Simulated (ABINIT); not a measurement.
Li2O:

```xyz
3
Lattice="0.0000 2.3269 2.3269 2.3269 0.0000 2.3269 2.3269 2.3269 0.0000" Properties=species:S:1:pos:R:3 pbc="T T T"
O     0.0000    0.0000    0.0000
Li    1.1634    1.1634    1.1634
Li    3.4903    3.4903    3.4903
```

The cell comes from a database or a generator and needn't be the stable form of this composition.

Program: ABINIT 10.8.3 (patched build). Alike in all runs: level LDA; no spin polarisation; cell as given; smearing fermi-dirac 0.05 eV. Hardware: 1 thread of Arm Neoverse V1, on a shared host.

**Question.** Order these runs on this cell by their wall time, lowest first.
A. task single point; potentials or basis JTH PAW LDA v2.0; k mesh 13 × 13 × 13; cutoff (eV) 626; fine-grid cutoff 1224.51 eV
B. task single point; potentials or basis JTH PAW LDA v2.0; k mesh 8 × 8 × 8; cutoff (eV) 626; fine-grid cutoff 1224.51 eV
C. task band structure; potentials or basis PseudoDojo NC SR LDA v0.4 stringent; k mesh 10 × 10 × 10; cutoff (eV) 1306

**Answer.** B (8.9 s), A (25 s), C (76 s).

Runs at the PBE level aren't shown here.
